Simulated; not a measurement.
# What moves the pressure of TiAu?

```yaml
crystal:
  lattice:
    - [3.25400, 0.00000, 0.00000]
    - [0.00000, 3.25400, 0.00000]
    - [0.00000, 0.00000, 3.25400]
  atoms:
    - { symbol: Ti, position: [0.50000, 0.50000, 0.50000] }
    - { symbol: Au, position: [0.00000, 0.00000, 0.00000] }
```

Atom numbers follow the list: Ti1, Au2.

The conventional cell has a = 3.254 Å, b = 3.254 Å, c = 3.254 Å, α = 90.00°, β = 90.00°, γ = 90.00°. Around Ti (atom 1) lie 8 Au at 2.82 Å. Au (atom 2) is surrounded by 8 Ti at 2.82 Å.

The cell is COD entry 1510312, as deposited and not checked against the literature; nothing was relaxed.

Spin polarisation is left out, and whether a magnetic state lies lower isn't shown here.

All numbers below come from DFT, PBE, all-electron LAPW, scalar-relativistic.

Settings: a Γ-centred 10×10×10 k mesh, Fermi–Dirac smearing of 0.08 eV, basis error target 1 meV/atom, no spin polarisation.

Spin–orbit coupling is off unless a change turns it on.

In this reference run the pressure is 1.4 GPa (positive in compression). Each change below is made alone, on the same k mesh, with fractional coordinates held unless an atom is moved; x, y and z are the Cartesian axes.

Task: One change shifts the pressure by -10.4 GPa. Which?
A. spin-orbit coupling on
B. functional pbesol
C. volume scaled by 0.97
D. no relativity
E. volume scaled by 1.03
F. functional lda

Result: F. The others give: volume scaled by 1.03, -4.1 GPa; volume scaled by 0.97, +4.8 GPa; spin-orbit coupling on, -0.9 GPa; no relativity, +16.1 GPa; functional pbesol, -6.2 GPa.

Cost: 7 timed runs behind this (inputs of 2 atoms) took 12 s to 3.3 min of wall time each (median 19 s), on one thread of AMD EPYC 7R13 (Zen 3), where recorded. Launch command: `dft run input.yaml --threads 1 --pin off --max-ram 2048MiB --backend cpu --events-out ev --progress --plain --runs-dir out`. Some hosts were shared, so the times are rough. The program was a development build.
